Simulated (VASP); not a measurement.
Input of a VASP 6.6.1 run:

INCAR

```
SYSTEM = TiNi
  PREC = Accurate
  ENCUT = 600
  EDIFF = 1E-7
  ISMEAR = -1
  SIGMA = 0.05
  LREAL = .FALSE.
  LASPH = .TRUE.
  NELM = 120
  ALGO = Normal
  ISIF = 2
  LWAVE = .FALSE.
  LCHARG = .FALSE.
  ISPIN = 2
  MAGMOM = 0 0 0.8 0.8
  LORBIT = 11
  LMAXMIX = 4
  GGA = PS
  LEFG = .TRUE.
```

KPOINTS

```
regular mesh
0
G
  11 8 7
  0 0 0
```

Contents of POSCAR:

```
TiNi
1.0
    2.8837000000      0.0000000000      0.0000000000
    0.0000000000      4.1062000000      0.0000000000
   -0.6445746915      0.0000000000      4.6226773873
Ti Ni
2 2
Direct
    0.4113000000      0.7500000000      0.7184000000
    0.5887000000      0.2500000000      0.2816000000
    0.9613000000      0.2500000000      0.8252000000
    0.0387000000      0.7500000000      0.1748000000
```

Potentials or basis: VASP PAW PBE potentials, release 64 (Ti_sv, Ni_pv).

Launch:

```bash
$ cat potpaw_PBE.64/Ti_sv/POTCAR potpaw_PBE.64/Ni_pv/POTCAR > POTCAR
$ mpirun -np 1 vasp_std > vasp.out
```

Q: Predict the largest force.

A: 0.136 eV/Å.

Q: Estimate the band gap on the k mesh.

A: None (metal or under the smearing width).

Electric field gradients, principal values (V/Å²):
```
atom     Vxx      Vyy     Vzz
1 Ti  -1.332   -8.993  10.325
2 Ti  -1.332   -8.993  10.325
3 Ni  -4.590  -15.208  19.798
4 Ni  -4.590  -15.208  19.798
```

Caveat: the PAW data sets were made with another functional, which shifts forces and pressure a little.

Timing: the VASP run behind this (4 atoms in its input) took 15 min of wall time on one MPI rank of Intel Xeon Platinum 8259CL (Skylake/Cascade Lake). The host was shared, so the time is rough.
